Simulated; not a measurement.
# SbAs under changes of volume

One of the cells (26.599 Å³/atom); the others are scaled copies at fixed shape and fractional positions:

```xyz
2
Lattice="2.0327 1.1736 3.7166 -2.0327 1.1736 3.7166 0.0000 -2.3472 3.7166" Properties=species:S:1:pos:R:3 pbc="T T T"
Sb    0.0000    0.0000    8.5954
As    0.0000    0.0000    2.5544
```

The cell is a database's computed one.

```yaml
Program: an electronic-structure code
Functional: RPBE
Dispersion: D4
Potentials_or_basis: built-in PAW
Cutoff: "420 eV (not typed: the program's choice for these potentials)"
k_mesh: 8 × 8 × 8
Occupations: fermi-dirac, width 0.05 eV
Spin: no spin polarisation
```

```csv
volume (Å³/atom),energy over the lowest point (meV/atom),pressure (GPa),largest force (eV/Å)
25.003,?,?,?
25.535,0.00,-0.6,0.514
26.067,4.14,-1.9,0.377
26.599,12.42,-3.1,0.250
27.131,24.38,-4.1,0.132
27.663,39.65,-5.1,0.022
28.194,57.86,-5.9,0.081
```

Q: What does the run at 25.003 Å³/atom give?

A: Energy over the lowest point 0.46 meV/atom; pressure 0.9 GPa; largest force 0.664 eV/Å.

Worked out: A Birch-Murnaghan fit of order 3 (a polynomial in V^(-2/3)) to the other rows has its minimum at 25.32 Å³/atom, just outside them, with B0 = V·E''(V) = 69 GPa and B' = 4.3 at fixed shape and positions, which overstates the stiffness. It gives 0.45 meV/atom at 25.003 Å³/atom, against the run's 0.46, and -dE/dV = 0.9 GPa, against 0.9.

Energies are extrapolated to zero smearing.

Caveats: pairwise dispersion overbinds metals, which lowers pressure and volume; the PAW data sets come from PBE, with cores solved anew for the run's functional, which leaves a small shift of forces and pressure.

Time and hardware: 7 timed runs behind this (RPBE+D4 single point; inputs of 2 atoms) needed 2.1 to 3.1 s of wall time each (median 2.5 s), on 2 threads of Intel Xeon at 2.6 GHz (Ice Lake). Launch command: `dft run input.yaml --threads 2 --pin off --max-ram 5120MiB --backend cpu --events-out ev --progress --plain --runs-dir out`. The hosts were shared, so the times are rough. The program was a development build.
